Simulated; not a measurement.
**Ta: a line through an energy map**

How does the energy of Ta (Fm-3m, No. 225; 4 atoms in the cell) vary with slide along a2, at slide along a1 = 0.083?

Program: an electronic-structure code. Level of theory: DFT PBE, scalar-relativistic, plane waves, PAW. These are calculated values, not measurements.

1 further run of the same task is left out (it didn't finish).

## 1. The starting structure

The structure is cubic, space group Fm-3m (No. 225). The conventional cell has a = 4.223 Å, b = 4.223 Å, c = 4.223 Å, α = 90.00°, β = 90.00°, γ = 90.00°. Ta (site symmetry m-3m) has 12 Ta at 2.99 Å as nearest neighbours.

Coordinates:

```cif
data_structure
_symmetry_space_group_name_H-M 'Fm-3m'
_symmetry_Int_Tables_number 225
_cell_length_a 4.2230
_cell_length_b 4.2230
_cell_length_c 4.2230
_cell_angle_alpha 90.000
_cell_angle_beta 90.000
_cell_angle_gamma 90.000
_cell_volume 75.31
loop_
_atom_site_label
_atom_site_type_symbol
_atom_site_symmetry_multiplicity
_atom_site_Wyckoff_symbol
_atom_site_fract_x
_atom_site_fract_y
_atom_site_fract_z
_atom_site_occupancy
Ta1 Ta 4 a 0.00000 0.00000 0.00000 1
```

It is the result of an earlier relaxation at this level (volume 18.83 Å³/atom; gap on the mesh: none (metal)).

## 2. The scan

Gamma surface: rigid slide across a plane, one fault a cell; the plane is (0 0 1) of the conventional cell.

First coordinate, slide along a1: 12 values from 0.000 to 0.917, periodic. Second coordinate, slide along a2: 12 values from 0.000 to 0.917, periodic.

Nothing else is relaxed (rigid halves, spacing across the cut fixed). Energies count from the perfect crystal. Points are written as (first, second).

The two vectors of the plane (Å): (-2.112, -2.112, 0.000); (2.112, -2.112, 0.000).

## 3. Grid point (1/12, 1/12) of the map's two axes

input.yaml

```yaml
crystal:
  lattice:
    - [-2.1115095939, -2.1115095939, 0.0]
    - [2.1115095939, -2.1115095939, 0.0]
    - [0.0, -0.3519182656, 8.4460383756]
  atoms:
    - { symbol: Ta, position: [-0.0729166667, -0.0729166667, 0.875] }
    - { symbol: Ta, position: [0.4895833333, 0.4895833333, 0.125] }
    - { symbol: Ta, position: [-0.03125, -0.03125, 0.375] }
    - { symbol: Ta, position: [0.4479166667, 0.4479166667, 0.625] }
basis:
  ecutwfc: 420
kpoints:
  mp_grid: { grid: [15, 15, 5] }
hamiltonian:
  xc: pbe
scf:
  occupations: { method: gaussian, width: 0.15 }
output:
  forces: true
  stress: true
  eigenvalues: true
```

On the command line:

```
> dft run input.yaml --threads 2 --pin off --max-ram 4096MiB --backend cpu --events-out ev --progress --plain --runs-dir out
```

What it wrote, cut to the lines that bear on the results:

```text
Warning: RAYON_NUM_THREADS=2 ignored (pool sized by the plan → 2); use --threads N
[...]
Pseudopotentials: kind: paw
Pseudopotential: Ta, paw, valence charge 13, recommended cutoff 420 eV (normal), Ta.paw
Functional definition: PBE
[...]
Crystal: 4 atoms, lattice volume = 75.313 Å³
Basis set: ecut = 420 eV, 1419 PW (Γ), exchange–correlation on 40×40×120 points (8 copies of the dense FFT grid, shifted against one another)
Bands: 32, of which v1, the nominal top of the filled ones, is band 26 counted from 1 (25 counted from 0)
Symmetry: 4 space group operations
Space group: C2/m (ITA 12), of the structure as read, at distance tolerance 4.2e-5 Å
k-points: 304 of 1125
[...]
SCF iter   1: F=—  HF=-39727.958694 eV  |F-HF|=—  |Δ(HF+E_count)|=         —  Δρ=2.95e-3  dr2=3.36e-3  ethr=1.77e-3  ⟨swp⟩=4.2  Hψ=37780  notcnv=0
[...]
SCF iter   6: F=-39727.959245 eV  HF=-39727.959245 eV  |F-HF|=4.59e-8  |Δ(HF+E_count)|=   2.79e-8  Δρ=8.07e-6  dr2=6.29e-8  ethr=1.92e-10  ⟨swp⟩=6.0  Hψ=37902  notcnv=0
[...]
SCF converged after 6 iterations
Free energy (F): -39727.959245 eV
[...]
E sigma→0 (E₀):  -39727.928731 eV
Entropy (-TS):   -0.061028 eV (-15.257 meV/atom)
Fermi energy:    18.080772 eV
[...]
--- Forces (eV/Å), atoms counted from 1 ---
  atom   1  Ta     0.00000000    -0.71641777    -0.10992041
  atom   2  Ta     0.00000000     0.71641777     0.10992041
  atom   3  Ta     0.00000000    -0.09725117     0.02124500
  atom   4  Ta     0.00000000     0.09725117    -0.02124500
[...]
--- Stress (GPa, compression-positive) ---
       -0.800730       0.000000       0.000000
        0.000000       0.455666       2.370025
        0.000000       2.370025       1.461164
  P = ⅓ Tr σ = 0.3720 GPa (3.720 kbar)
--- Band table (eV; the first three rows and the last of 304) ---
[...]
```

Wall time 14 s (2 threads of Arm Neoverse V1, shared host); peak memory 0.71 GiB.

On the map this point reads 12 meV/Å².

## 4. Point (1/12, 2/12) of the map's two axes

input.yaml

```yaml
crystal:
  lattice:
    - [-2.1115095939, -2.1115095939, 0.0]
    - [2.1115095939, -2.1115095939, 0.0]
    - [0.1759591328, -0.5278773985, 8.4460383756]
  atoms:
    - { symbol: Ta, position: [-0.0729166667, -0.1458333333, 0.875] }
    - { symbol: Ta, position: [0.4895833333, 0.4791666667, 0.125] }
    - { symbol: Ta, position: [-0.03125, -0.0625, 0.375] }
    - { symbol: Ta, position: [0.4479166667, 0.3958333333, 0.625] }
basis:
  ecutwfc: 420
kpoints:
  mp_grid: { grid: [15, 15, 5] }
hamiltonian:
  xc: pbe
scf:
  occupations: { method: gaussian, width: 0.15 }
output:
  forces: true
  stress: true
  eigenvalues: true
```

On the command line:

```
> dft run input.yaml --threads 2 --pin off --max-ram 4096MiB --backend cpu --events-out ev --progress --plain --runs-dir out
```

What it wrote, cut to the lines that bear on the results:

```text
Warning: RAYON_NUM_THREADS=2 ignored (pool sized by the plan → 2); use --threads N
[...]
[... 3 set-up lines as earlier in the session ...]
[...]
Crystal: 4 atoms, lattice volume = 75.313 Å³
Basis set: ecut = 420 eV, 1425 PW (Γ), exchange–correlation on 40×40×120 points (8 copies of the dense FFT grid, shifted against one another)
Bands: 32, of which v1, the nominal top of the filled ones, is band 26 counted from 1 (25 counted from 0)
Symmetry: 2 space group operations
Space group: P-1 (ITA 2), of the structure as read, at distance tolerance 4.2e-5 Å
k-points: 563 of 1125
[...]
SCF iter   1: F=—  HF=-39727.801796 eV  |F-HF|=—  |Δ(HF+E_count)|=         —  Δρ=3.57e-3  dr2=8.41e-3  ethr=1.77e-3  ⟨swp⟩=4.2  Hψ=70277  notcnv=0
[...]
SCF iter   7: F=-39727.800866 eV  HF=-39727.800866 eV  |F-HF|=1.25e-9  |Δ(HF+E_count)|=   1.35e-8  Δρ=1.46e-6  dr2=1.97e-9  ethr=1.92e-10  ⟨swp⟩=5.4  Hψ=59210  notcnv=0
[...]
SCF converged after 7 iterations
Free energy (F): -39727.800866 eV
[...]
E sigma→0 (E₀):  -39727.771147 eV
Entropy (-TS):   -0.059438 eV (-14.860 meV/atom)
Fermi energy:    18.078277 eV
[...]
--- Forces (eV/Å), atoms counted from 1 ---
  atom   1  Ta     0.21789659    -1.10086024    -0.35963875
  atom   2  Ta    -0.21789659     1.10086024     0.35963875
  atom   3  Ta     0.04191250    -0.14876827     0.04458313
  atom   4  Ta    -0.04191250     0.14876827    -0.04458313
[...]
--- Stress (GPa, compression-positive) ---
       -1.018879       0.233994      -0.837359
        0.233994       0.038769       3.220168
       -0.837359       3.220168       3.679151
  P = ⅓ Tr σ = 0.8997 GPa (8.997 kbar)
--- Band table (eV; the first three rows and the last of 563) ---
[...]
```

Wall time 26 s (2 threads of Arm Neoverse V1, shared host); peak memory 1 GiB.

Energy on the map's scale: 30 meV/Å².

## 5. Point (1/12, 3/12) of the map's two axes

input.yaml

```yaml
crystal:
  lattice:
    - [-2.1115095939, -2.1115095939, 0.0]
    - [2.1115095939, -2.1115095939, 0.0]
    - [0.3519182657, -0.7038365313, 8.4460383756]
  atoms:
    - { symbol: Ta, position: [-0.0729166667, -0.21875, 0.875] }
    - { symbol: Ta, position: [0.4895833333, 0.46875, 0.125] }
    - { symbol: Ta, position: [-0.03125, -0.09375, 0.375] }
    - { symbol: Ta, position: [0.4479166667, 0.34375, 0.625] }
basis:
  ecutwfc: 420
kpoints:
  mp_grid: { grid: [15, 15, 5] }
hamiltonian:
  xc: pbe
scf:
  occupations: { method: gaussian, width: 0.15 }
output:
  forces: true
  stress: true
  eigenvalues: true
  write_density: true
  write_potential: true
  elf: true
  volumetric_format: npy
```

On the command line:

```
> dft run input.yaml --threads 2 --pin off --max-ram 4096MiB --backend cpu --events-out ev --progress --plain --runs-dir out
```

What it wrote, cut to the lines that bear on the results:

```text
Warning: RAYON_NUM_THREADS=2 ignored (pool sized by the plan → 2); use --threads N
[...]
[... 3 set-up lines as earlier in the session ...]
[...]
Crystal: 4 atoms, lattice volume = 75.313 Å³
Basis set: ecut = 420 eV, 1431 PW (Γ), exchange–correlation on 40×40×120 points (8 copies of the dense FFT grid, shifted against one another)
Bands: 32, of which v1, the nominal top of the filled ones, is band 26 counted from 1 (25 counted from 0)
[... 2 set-up lines as earlier in the session ...]
k-points: 563 of 1125
[...]
SCF iter   1: F=—  HF=-39727.551029 eV  |F-HF|=—  |Δ(HF+E_count)|=         —  Δρ=4.13e-3  dr2=2.42e-2  ethr=1.77e-3  ⟨swp⟩=4.2  Hψ=70798  notcnv=0
[...]
SCF iter   6: F=-39727.548272 eV  HF=-39727.548272 eV  |F-HF|=3.88e-8  |Δ(HF+E_count)|=   2.16e-7  Δρ=8.42e-6  dr2=7.79e-8  ethr=1.92e-10  ⟨swp⟩=8.8  Hψ=121685  notcnv=0
[...]
SCF converged after 6 iterations
Free energy (F): -39727.548272 eV
[...]
E sigma→0 (E₀):  -39727.519248 eV
Entropy (-TS):   -0.058046 eV (-14.512 meV/atom)
Fermi energy:    18.085634 eV
[...]
--- Forces (eV/Å), atoms counted from 1 ---
  atom   1  Ta     0.44200149    -1.39533423    -0.86065620
  atom   2  Ta    -0.44200149     1.39533423     0.86065620
  atom   3  Ta     0.02734539    -0.18764363     0.12167379
  atom   4  Ta    -0.02734539     0.18764363    -0.12167379
[...]
--- Stress (GPa, compression-positive) ---
       -0.865990       1.370135      -2.205957
        1.370134      -0.390358       3.977156
       -2.205957       3.977157       7.067199
  P = ⅓ Tr σ = 1.9370 GPa (19.370 kbar)
--- Band table (eV; the first three rows and the last of 563) ---
[...]
```

Wall time 36 s (2 threads of Arm Neoverse V1, shared host); peak memory 1 GiB.

Density in a lattice plane of the grid's cell (edges 2.99 and 8.48 Å, at 0.448 of the third edge), which holds Ta.

Ten even steps from '0' (0.16 e/Å³) to '9' (4.41 e/Å³):
```
00000000
00000000
00000000
00000000
00000000
02563000
06998200
05998200
01564100
00000000
00000000
00000000
00000000
00000000
00000000
00256300
00599820
00599820
00146410
00000000
```
Columns run along the first of these edges and rows up along the second, over one cell in 8 and 20 even steps from the bottom left corner. Atoms in the plane (fractional): Ta at (0.47, 0.12), Ta at (0.34, 0.62).

ELF in the same plane.

Values, 12 rows by 6 columns:
```
0.35 0.41 0.46 0.49 0.48 0.40
0.37 0.44 0.49 0.47 0.40 0.36
0.39 0.18 0.19 0.21 0.49 0.62
0.23 0.71 0.47 0.71 0.23 0.36
0.22 0.69 0.49 0.71 0.28 0.40
0.56 0.24 0.20 0.19 0.38 0.66
0.40 0.45 0.49 0.49 0.44 0.40
0.38 0.40 0.44 0.46 0.44 0.40
0.61 0.31 0.21 0.20 0.25 0.60
0.42 0.37 0.69 0.54 0.68 0.28
0.34 0.32 0.73 0.52 0.69 0.22
0.51 0.26 0.13 0.21 0.30 0.48
```
Columns run along the first of these edges and rows up along the second, over one cell in 6 and 12 even steps from the bottom left corner. Atoms in the plane (fractional): Ta at (0.47, 0.12), Ta at (0.34, 0.62).

Both are smooth fields of the valence electrons: close to the nuclei they are not physical.

Maxima of ELF outside the ion cores: 0.69 between the atoms, 1.8 Å from Ta.

On the map this point reads 58 meV/Å².

## 6. The run at (1/12, 4/12) of the map's two axes

input.yaml

```yaml
crystal:
  lattice:
    - [-2.1115095939, -2.1115095939, 0.0]
    - [2.1115095939, -2.1115095939, 0.0]
    - [0.5278773985, -0.8797956641, 8.4460383756]
  atoms:
    - { symbol: Ta, position: [-0.0729166667, -0.2916666667, 0.875] }
    - { symbol: Ta, position: [0.4895833333, 0.4583333333, 0.125] }
    - { symbol: Ta, position: [-0.03125, -0.125, 0.375] }
    - { symbol: Ta, position: [0.4479166667, 0.2916666667, 0.625] }
basis:
  ecutwfc: 420
kpoints:
  mp_grid: { grid: [15, 15, 5] }
hamiltonian:
  xc: pbe
scf:
  occupations: { method: gaussian, width: 0.15 }
output:
  forces: true
  stress: true
  eigenvalues: true
```

On the command line:

```
> dft run input.yaml --threads 2 --pin off --max-ram 4096MiB --backend cpu --events-out ev --progress --plain --runs-dir out
```

What it wrote, cut to the lines that bear on the results:

```text
Warning: RAYON_NUM_THREADS=2 ignored (pool sized by the plan → 2); use --threads N
[...]
[... 3 set-up lines as earlier in the session ...]
[...]
Crystal: 4 atoms, lattice volume = 75.313 Å³
Basis set: ecut = 420 eV, 1425 PW (Γ), exchange–correlation on 40×40×120 points (8 copies of the dense FFT grid, shifted against one another)
Bands: 32, of which v1, the nominal top of the filled ones, is band 26 counted from 1 (25 counted from 0)
[... 2 set-up lines as earlier in the session ...]
k-points: 563 of 1125
[...]
SCF iter   1: F=—  HF=-39727.244330 eV  |F-HF|=—  |Δ(HF+E_count)|=         —  Δρ=4.79e-3  dr2=4.14e-2  ethr=1.77e-3  ⟨swp⟩=4.2  Hψ=71461  notcnv=0
[...]
SCF iter   7: F=-39727.240124 eV  HF=-39727.240124 eV  |F-HF|=1.02e-9  |Δ(HF+E_count)|=   3.35e-8  Δρ=1.69e-6  dr2=2.44e-9  ethr=1.92e-10  ⟨swp⟩=5.7  Hψ=61873  notcnv=0
[...]
SCF converged after 7 iterations
Free energy (F): -39727.240124 eV
[...]
E sigma→0 (E₀):  -39727.212304 eV
Entropy (-TS):   -0.055640 eV (-13.910 meV/atom)
Fermi energy:    18.101551 eV
[...]
--- Forces (eV/Å), atoms counted from 1 ---
  atom   1  Ta     0.44581842    -1.43462558    -1.55529550
  atom   2  Ta    -0.44581842     1.43462558     1.55529550
  atom   3  Ta    -0.02817186    -0.21254450     0.16331326
  atom   4  Ta     0.02817186     0.21254450    -0.16331326
[...]
--- Stress (GPa, compression-positive) ---
       -0.392499       2.955414      -2.980205
        2.955415      -0.403110       3.684280
       -2.980206       3.684280      10.363762
  P = ⅓ Tr σ = 3.1894 GPa (31.894 kbar)
--- Band table (eV; the first three rows and the last of 563) ---
[...]
```

Run time: 26 s. Hardware: 2 threads of Arm Neoverse V1, shared host; peak memory 1 GiB.

Energy on the map's scale: 93 meV/Å².

## 7. The run at (1/12, 6/12) of the map's two axes

input.yaml

```yaml
crystal:
  lattice:
    - [-2.1115095939, -2.1115095939, 0.0]
    - [2.1115095939, -2.1115095939, 0.0]
    - [0.8797956641, -1.2317139298, 8.4460383756]
  atoms:
    - { symbol: Ta, position: [-0.0729166667, -0.4375, 0.875] }
    - { symbol: Ta, position: [0.4895833333, 0.4375, 0.125] }
    - { symbol: Ta, position: [-0.03125, -0.1875, 0.375] }
    - { symbol: Ta, position: [0.4479166667, 0.1875, 0.625] }
basis:
  ecutwfc: 420
kpoints:
  mp_grid: { grid: [15, 15, 5] }
hamiltonian:
  xc: pbe
scf:
  occupations: { method: gaussian, width: 0.15 }
output:
  forces: true
  stress: true
  eigenvalues: true
```

On the command line:

```
> dft run input.yaml --threads 2 --pin off --max-ram 4096MiB --backend cpu --events-out ev --progress --plain --runs-dir out
```

What it wrote, cut to the lines that bear on the results:

```text
Warning: crystal.symmetry: narrowed to the stabiliser of the k-point mesh — unitary ops 4 → 2; excluded 2 operations that carry a point of the 15×15×5 mesh (shift [0, 0, 0]) off the mesh (the run samples exactly the mesh kpoints.mp_grid names, as under crystal.symmetry.detect: false, and [...]
Warning: RAYON_NUM_THREADS=2 ignored (pool sized by the plan → 2); use --threads N
[...]
[... 3 set-up lines as earlier in the session ...]
[...]
Crystal: 4 atoms, lattice volume = 75.313 Å³
Basis set: ecut = 420 eV, 1423 PW (Γ), exchange–correlation on 40×40×120 points (8 copies of the dense FFT grid, shifted against one another)
Bands: 32, of which v1, the nominal top of the filled ones, is band 26 counted from 1 (25 counted from 0)
[... 1 set-up line as earlier in the session ...]
k-points: 563 of 1125
[...]
SCF iter   1: F=—  HF=-39726.873751 eV  |F-HF|=—  |Δ(HF+E_count)|=         —  Δρ=6.12e-3  dr2=4.91e-2  ethr=1.77e-3  ⟨swp⟩=4.2  Hψ=72031  notcnv=0
[...]
SCF iter   7: F=-39726.868000 eV  HF=-39726.868000 eV  |F-HF|=4.87e-9  |Δ(HF+E_count)|=   4.80e-8  Δρ=2.22e-6  dr2=7.05e-9  ethr=1.92e-10  ⟨swp⟩=6.1  Hψ=63493  notcnv=0
[...]
SCF converged after 7 iterations
Free energy (F): -39726.868000 eV
[...]
E sigma→0 (E₀):  -39726.843979 eV
Entropy (-TS):   -0.048042 eV (-12.010 meV/atom)
Fermi energy:    18.124483 eV
[...]
--- Forces (eV/Å), atoms counted from 1 ---
  atom   1  Ta    -0.55875188    -0.55934669    -2.51666756
  atom   2  Ta     0.55875188     0.55934669     2.51666756
  atom   3  Ta    -0.17251459    -0.17229599     0.21573098
  atom   4  Ta     0.17251459     0.17229599    -0.21573098
[...]
--- Stress (GPa, compression-positive) ---
        0.141359       5.023552      -0.022647
        5.023552       0.138953      -0.032955
       -0.022648      -0.032955      14.300320
  P = ⅓ Tr σ = 4.8602 GPa (48.602 kbar)
--- Band table (eV; the first three rows and the last of 563) ---
[...]
```

Wall time 26 s (2 threads of Arm Neoverse V1, shared host); peak memory 1 GiB.

On the map this point reads 135 meV/Å².

## 8. The line in numbers

```
slide along a2  step  energy (meV/Å²)  slope (meV/Å² per unit fraction)  pressure (GPa)  largest force on an atom (eV/Å)
         0.000     –                6                                 0            0.21                             0.43
         0.083     3               12                               153            0.37                             0.72
         0.167     4               30                               276            0.90                             1.18
         0.250     5               58                               395            1.94                             1.70
         0.333     6               93                               411            3.19                             2.16
         0.417     –              123                               275            4.35                             2.50
         0.500     7              135                                 0            4.86                             2.64
         0.583     –              123                              −275            4.35                             2.50
         0.667     –               93                              −411            3.19                             2.16
         0.750     –               58                              −395            1.94                             1.70
         0.833     –               30                              −276            0.90                             1.18
         0.917     –               12                              −153            0.37                             0.72
```

Energies count from the perfect crystal. Rows without a step come from runs not printed here or follow by symmetry. Slopes come from the forces (and the stress, where the cell changes), not from differences of energies.

What this shows: Along the line the energy is lowest at 0.000, 6 meV/Å² from the zero. The highest point computed, at 0.500, lies 129 meV/Å² above the lowest. This is one cut through a surface in two coordinates; the map's lowest point lies off it. The runs treat Ta without spin-orbit coupling.
